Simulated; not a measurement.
# LiMnO2: which order of the moments lies lowest

Which pattern of moments lies lowest in LiMnO2 with PBE+U? It is held at the cell as deposited in COD.

Computed with an electronic-structure code (DFT, PBE+U, plane waves, PAW, unless a step's input says otherwise).

## 1. The structure to begin with

Symmetry: Pmmn, No. 59, orthorhombic system. The conventional cell has a = 2.808 Å, b = 4.574 Å, c = 5.752 Å, α = 90.00°, β = 90.00°, γ = 90.00°. Around Li (site symmetry mm2) lie 6 O at 2.04 to 2.29 Å. Around Mn (site symmetry mm2) lie 4 O at 1.90 to 1.95 Å. Around O (site symmetry mm2) lie 2 Mn at 1.90 Å and 4 Li at 2.04 to 2.29 Å. O (site symmetry mm2) has 2 Mn at 1.95 Å and 2 Li at 2.16 Å as nearest neighbours.

Structure file:

```xyz
8
Lattice="2.8080 0.0000 0.0000 0.0000 4.5740 0.0000 0.0000 0.0000 5.7520" Properties=species:S:1:pos:R:3 pbc="T T T"
Li    0.0000    0.0000    0.6678
Li    1.4040    2.2870    5.0842
Mn    0.0000    0.0000    3.6512
Mn    1.4040    2.2870    2.1008
O     0.0000    2.2870    0.8185
O     1.4040    0.0000    4.9335
O     0.0000    2.2870    3.4472
O     1.4040    0.0000    2.3048
```

## 2. Start: parallel

The input, input.yaml:

```yaml
crystal:
  lattice:
    - [2.808, 0.0, 0.0]
    - [0.0, 4.574, 0.0]
    - [0.0, 0.0, 5.752]
  atoms:
    - { symbol: Li, position: [0.0, 0.0, 0.1161] }
    - { symbol: Li, position: [0.5, 0.5, 0.8839] }
    - { symbol: Mn, position: [0.0, 0.0, 0.63477], spin: 4.5 }
    - { symbol: Mn, position: [0.5, 0.5, 0.36523], spin: 4.5 }
    - { symbol: O, position: [0.0, 0.5, 0.1423] }
    - { symbol: O, position: [0.5, 0.0, 0.8577] }
    - { symbol: O, position: [0.0, 0.5, 0.5993] }
    - { symbol: O, position: [0.5, 0.0, 0.4007] }
  symmetry: { tolerance: 0.0003 }
hamiltonian:
  xc: pbe
  pseudopotentials: { kind: paw }
  hubbard: { sites: [{ species: Mn, l: d, u_eff: 4.0 }] }
basis:
  ecutwfc: 420
magnetization:
  spin_polarized: true
scf:
  occupations: { method: fermi_dirac, width: 0.05 }
kpoints:
  mp_grid: { grid: [8, 5, 4], shift: [0, 0, 0] }
output:
  forces: true
  stress: true
  eigenvalues: true
  write_density: true
  write_potential: true
  elf: true
  volumetric_format: npy
```

The run is started by

```console
$ dft run input.yaml --threads 2 --pin off --max-ram 5120MiB --backend cpu --events-out ev --progress --plain --runs-dir out
```

The log of the run, cut to the lines that bear on the results:

```text
Li: projections on atomic orbitals take those of the free atom 1s2 2s1, of charge +0.00 (hamiltonian.pseudopotentials.projection_atoms); the dataset's partial waves leave at most 8.9e-11 of an orbital's norm unspanned inside its sphere
Mn: projections on atomic orbitals take those of the free atom [Ne] 3s2 3p6 3d5 4s2, of charge +0.00 (hamiltonian.pseudopotentials.projection_atoms); the dataset's partial waves leave at most 9.0e-7 of an orbital's norm unspanned inside its sphere
O: projections on atomic orbitals take those of the free atom [He] 2s2 2p4, of charge +0.00 (hamiltonian.pseudopotentials.projection_atoms); the dataset's partial waves leave at most 1.9e-8 of an orbital's norm unspanned inside its sphere
[...]
Pseudopotentials: kind: paw
Pseudopotential: Li, paw, valence charge 3, recommended cutoff 420 eV (normal), Li.paw
Pseudopotential: Mn, paw, valence charge 15, recommended cutoff 420 eV (normal), Mn.paw
Pseudopotential: O, paw, valence charge 6, recommended cutoff 420 eV (normal), O.paw
Functional definition: PBE
[...]
Crystal: 8 atoms, lattice volume = 73.877 Å³
Basis set: ecut = 420 eV, 1437 PW (Γ), exchange–correlation on 40×64×80 points (8 copies of the dense FFT grid, shifted against one another)
Bands: 43, of which v1, the nominal top of the filled ones, is band 30 counted from 1 (29 counted from 0)
Symmetry: 8 space group operations
Space group: Pmmn (ITA 59), of the structure as read, at distance tolerance 1.3e-3 Å
[...]
SCF iter  22: F=-10478.040483 eV  HF=-10478.040483 eV  |F-HF|=6.44e-8  |Δ(HF+E_count)|=   1.34e-7  Δρ=5.55e-6 (↑5.55e-6 ↓3.80e-6)  dr2=9.25e-8  dr2_m=2.97e-9  M=8.000 μB ∫|m|=8.260 μB  ethr=1.67e-10  ⟨swp⟩=11.7  Hψ=24783  notcnv=0
[...]
WARN: an SCF from antiferromagnetic starting moments (0.00, 0.00, -4.50, 4.50, 0.00, 0.00, 0.00, 0.00 Bohr magnetons, atom by atom) was not made, by what the run has read of turns of its moments that order reads lower: the deck asks for what bars it, or types moments that do [...]
SCF converged after 22 iterations
Magnetization: 8.0000 μB (34.0000 up, 26.0000 down)
Absolute magnetization: 8.2737 μB (∫|ρ↑−ρ↓|, with the PAW one-centre terms)
Spin contamination: 0.1055 ħ² per cell (⟨S²⟩ above its minimum at these occupations)
[...]
Free energy (F): -10478.040483 eV
[...]
E sigma→0 (E₀):  -10478.040482 eV
Entropy (-TS):   -0.000001 eV (-0.000 meV/atom)
Fermi energy:    10.073199 eV
[...]
--- Forces (eV/Å), atoms counted from 1 ---
  atom   1  Li     0.00000000     0.00000000     0.01534991
  atom   2  Li     0.00000000    -0.00000000    -0.01534991
  atom   3  Mn     0.00000000     0.00000000     0.02480720
  atom   4  Mn     0.00000000    -0.00000000    -0.02480720
  atom   5  O      0.00000000    -0.00000000    -0.59397692
  atom   6  O      0.00000000     0.00000000     0.59397692
  atom   7  O      0.00000000     0.00000000     0.37140037
  atom   8  O      0.00000000    -0.00000000    -0.37140037
[...]
--- Stress (GPa, compression-positive) ---
       10.367028       0.000000      -0.000000
        0.000000       6.279915       0.000000
       -0.000000       0.000000       7.719638
  P = ⅓ Tr σ = 8.1222 GPa (81.222 kbar)
--- Band table (eV; the first three rows and the last of 90) ---
[...]
Occupation matrices written to <dir>
```

It took 11 s on 2 threads of Intel Xeon 6975P-C (Granite Rapids), shared host; peak memory 0.65 GiB.

## 3. Start: signs +−

Edit input.yaml of step 2 so:

```diff
@@ -9,3 +9,3 @@
     - { symbol: Mn, position: [0.0, 0.0, 0.63477], spin: 4.5 }
-    - { symbol: Mn, position: [0.5, 0.5, 0.36523], spin: 4.5 }
+    - { symbol: Mn, position: [0.5, 0.5, 0.36523], spin: -4.5 }
     - { symbol: O, position: [0.0, 0.5, 0.1423] }
@@ -31,5 +31 @@
   eigenvalues: true
-  write_density: true
-  write_potential: true
-  elf: true
-  volumetric_format: npy
```

The run is started by

```console
$ dft run input.yaml --threads 2 --pin off --max-ram 5120MiB --backend cpu --events-out ev --progress --plain --runs-dir out
```

The log of the run, cut to the lines that bear on the results:

```text
Li: projections on atomic orbitals take those of the free atom 1s2 2s1, of charge +0.00 (hamiltonian.pseudopotentials.projection_atoms); the dataset's partial waves leave at most 8.9e-11 of an orbital's norm unspanned inside its sphere
Mn: projections on atomic orbitals take those of the free atom [Ne] 3s2 3p6 3d5 4s2, of charge +0.00 (hamiltonian.pseudopotentials.projection_atoms); the dataset's partial waves leave at most 9.0e-7 of an orbital's norm unspanned inside its sphere
O: projections on atomic orbitals take those of the free atom [He] 2s2 2p4, of charge +0.00 (hamiltonian.pseudopotentials.projection_atoms); the dataset's partial waves leave at most 1.9e-8 of an orbital's norm unspanned inside its sphere
[...]
Pseudopotentials: kind: paw
Pseudopotential: Li, paw, valence charge 3, recommended cutoff 420 eV (normal), Li.paw
[...]
Free energy (F): -10478.066748 eV
[...]
E sigma→0 (E₀):  -10478.066748 eV
Entropy (-TS):   -0.000000 eV (-0.000 meV/atom)
Fermi energy:    10.010501 eV
[...]
--- Forces (eV/Å), atoms counted from 1 ---
  atom   1  Li     0.00000000     0.00000000     0.01479101
  atom   2  Li     0.00000000    -0.00000000    -0.01479094
  atom   3  Mn     0.00000000    -0.00000000    -0.08846429
  atom   4  Mn     0.00000000     0.00000000     0.08846426
  atom   5  O      0.00000000    -0.00000000    -0.57604245
  atom   6  O      0.00000000     0.00000000     0.57604244
  atom   7  O      0.00000000     0.00000000     0.36359356
  atom   8  O      0.00000000    -0.00000000    -0.36359356
[...]
--- Stress (GPa, compression-positive) ---
        9.753234       0.000000      -0.000000
        0.000000       6.320427       0.000000
       -0.000000       0.000000       7.096482
  P = ⅓ Tr σ = 7.7234 GPa (77.234 kbar)
--- Band table (eV; the first three rows and the last of 90) ---
[...]
Occupation matrices written to <dir>
```

Run time: 16 s. Hardware: 2 threads of Intel Xeon 6975P-C (Granite Rapids), shared host; peak memory 0.57 GiB.

## 4. Start: no spin

Edit input.yaml of step 3 so:

```diff
@@ -8,4 +8,4 @@
     - { symbol: Li, position: [0.5, 0.5, 0.8839] }
-    - { symbol: Mn, position: [0.0, 0.0, 0.63477], spin: 4.5 }
-    - { symbol: Mn, position: [0.5, 0.5, 0.36523], spin: -4.5 }
+    - { symbol: Mn, position: [0.0, 0.0, 0.63477] }
+    - { symbol: Mn, position: [0.5, 0.5, 0.36523] }
     - { symbol: O, position: [0.0, 0.5, 0.1423] }
@@ -22,3 +22,3 @@
 magnetization:
-  spin_polarized: true
+  spin_polarized: false
 scf:
@@ -31 +31,5 @@
   eigenvalues: true
+  write_density: true
+  write_potential: true
+  elf: true
+  volumetric_format: npy
```

The run is started by

```console
$ dft run input.yaml --threads 2 --pin off --max-ram 5120MiB --backend cpu --events-out ev --progress --plain --runs-dir out
```

The log of the run, cut to the lines that bear on the results:

```text
Li: projections on atomic orbitals take those of the free atom 1s2 2s1, of charge +0.00 (hamiltonian.pseudopotentials.projection_atoms); the dataset's partial waves leave at most 8.9e-11 of an orbital's norm unspanned inside its sphere
Mn: projections on atomic orbitals take those of the free atom [Ne] 3s2 3p6 3d5 4s2, of charge +0.00 (hamiltonian.pseudopotentials.projection_atoms); the dataset's partial waves leave at most 9.0e-7 of an orbital's norm unspanned inside its sphere
O: projections on atomic orbitals take those of the free atom [He] 2s2 2p4, of charge +0.00 (hamiltonian.pseudopotentials.projection_atoms); the dataset's partial waves leave at most 1.9e-8 of an orbital's norm unspanned inside its sphere
[...]
Pseudopotentials: kind: paw
Pseudopotential: Li, paw, valence charge 3, recommended cutoff 420 eV (normal), Li.paw
[...]
SCF converged after 18 iterations
Free energy (F): -10472.086475 eV
[...]
E sigma→0 (E₀):  -10472.085419 eV
Entropy (-TS):   -0.002111 eV (-0.264 meV/atom)
Fermi energy:    9.420011 eV
[...]
--- Forces (eV/Å), atoms counted from 1 ---
  atom   1  Li     0.00000000    -0.00000000    -0.00415936
  atom   2  Li     0.00000000     0.00000000     0.00415936
  atom   3  Mn     0.00000000    -0.00000000    -0.06454604
  atom   4  Mn     0.00000000     0.00000000     0.06454604
  atom   5  O      0.00000000    -0.00000000    -0.18302968
  atom   6  O      0.00000000     0.00000000     0.18302968
  atom   7  O      0.00000000     0.00000000     0.37434192
  atom   8  O      0.00000000    -0.00000000    -0.37434192
[...]
--- Stress (GPa, compression-positive) ---
        1.333510       0.000000      -0.000000
        0.000000     -16.231897      -0.000000
       -0.000000      -0.000000       3.056428
  P = ⅓ Tr σ = -3.9473 GPa (-39.473 kbar)
--- Band table (eV; the first three rows and the last of 45) ---
[...]
Occupation matrices written to <dir>
```

It took 5.3 s on 2 threads of Intel Xeon 6975P-C (Granite Rapids), shared host; peak memory 0.54 GiB.

## 5. Results

Signs and moments follow the atoms Mn3, Mn4; moments are those inside the atoms' spheres.

| start | moments at the end (μB) | net moment (μB/cell) | above the lowest (meV/atom) | gap on the mesh (eV) | pressure (GPa) |
| --- | --- | --- | --- | --- | --- |
| parallel | +3.30, +3.30 | 8.00 | 3.3 | 1.15 | 8.1 |
| signs +− | +3.29, -3.29 | 0.00 | 0.0 | 1.50 | 7.7 |
| no spin | none | 0.00 | 747.7 | 0.13 | -3.9 |

**Reading.** The lowest end, reached from «signs +−», has moments +3.29, -3.29 μB; the next state with moments, from «parallel», lies 3.3 meV/atom higher. Letting moments form gains 748 meV/atom against the run without spin. The lowest state stands under 7.7 GPa at this fixed cell, so relaxing could change the energy differences. Forces reach 0.6 eV/Å, as the atoms aren't relaxed. Only collinear patterns that fit this cell were tried.
